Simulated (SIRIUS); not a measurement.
YN, 2 atoms in the cell. The typed cell holds 2 atoms: a = 3.745 Å, b = 3.745 Å, c = 3.745 Å, α = 60.00°, β = 60.00°, γ = 60.00°. The cell comes from a database or a generator and needn't be the stable form of this composition. The cell isn't the ideal one: atoms moved at random, drawn with an rms of 0.05 Å.

* Program: SIRIUS 7.10.0
* Task: single point
* Functional: PBE
* Potentials or basis: PseudoDojo 0.4.1 PBE standard (scalar relativistic)
* Cutoff: 1152 eV
* Density cutoff: 4606 eV
* k mesh: 9 × 9 × 9
* Occupations: fermi-dirac, width 0.05 eV
* Spin: no spin polarisation
* Libxc names: ["XC_GGA_X_PBE", "XC_GGA_C_PBE"]
* Energy tol: 1e-08 Ha
* Density tol: 1e-06
* Mixer: anderson
* Mixing beta: 0.7
* Max scf: 100
* Radial cutoff for the potentials' integrals: 6.5 bohr

Potentials or basis: PseudoDojo 0.4.1 PBE standard (scalar relativistic).

Launch:

```sh
$ upf_to_json N.upf
$ upf_to_json Y.upf
$ OMP_NUM_THREADS=1 sirius.scf --input=sirius.json --output=out.json --task=0
```

Hardware: 1 thread of Arm Neoverse V2 (shared host).

Q: How long does it take, and how much memory?

A: Run time: 6.1 min on 1 thread of Arm Neoverse V2, on a shared host, peak memory 1.9 GiB. Counts: scf iterations 12, k points 365, plane waves 3287, bands 15.
